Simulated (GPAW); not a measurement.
V:

```xyz
1
Lattice="-1.5144 1.5144 1.5144 1.5144 -1.5144 1.5144 1.5144 1.5144 -1.5144" Properties=species:S:1:pos:R:3 pbc="T T T"
V     0.0000    0.0000    0.0000
```

| Item | Value |
| --- | --- |
| Program | GPAW 26.7.0 |
| Task | relaxation of cell and atoms |
| Functional | PBE |
| Dispersion | D4 |
| Potentials or basis | GPAW PAW data sets (gpaw-data 1.2.1) |
| Cutoff | 600 eV |
| Basis | pw |
| k mesh | 12 × 12 × 12 |
| Occupations | fermi-dirac, width 0.05 eV |
| Spin | collinear spin, ferromagnetic start |
| Starting moments | [2.0] μB |

At the start: pressure -7.9 GPa; volume 13.89 Å³/atom.

How do energy, volume and symmetry change on relaxing?

Over 3 steps the energy falls by 15.8 meV/atom and the volume is 13.26 Å³/atom (-4.5 %); space group Im-3m (No. 229, to 0.05 Å); moment 0.00 μB per cell.

Step by step:
| step | energy change (eV) | largest force (eV/Å) | pressure (GPa) | volume (Å³) |
| --- | --- | --- | --- | --- |
| 1 | 0.0000 | 0.0000 | -7.87 | 13.89 |
| 2 | -0.0137 | 0.0000 | -2.98 | 13.49 |
| 3 | -0.0158 | 0.0000 | 0.12 | 13.26 |

Final structure:
```
V
1.0
    -1.49116    1.49116    1.49116
     1.49116   -1.49116    1.49116
     1.49116    1.49116   -1.49116
V
1
Direct
  0.00000 0.00000 0.00000
```

Caveat: each step starts from the last one's moments, so a moment once lost doesn't come back; the real-space grid changes only in steps as the cell moves; pairwise dispersion overbinds metals, which lowers pressure and volume.

Run time: the PBE+D4 cell relaxation behind this needed 46 s of wall time on one thread of Arm Neoverse V2. The host was shared with other jobs.
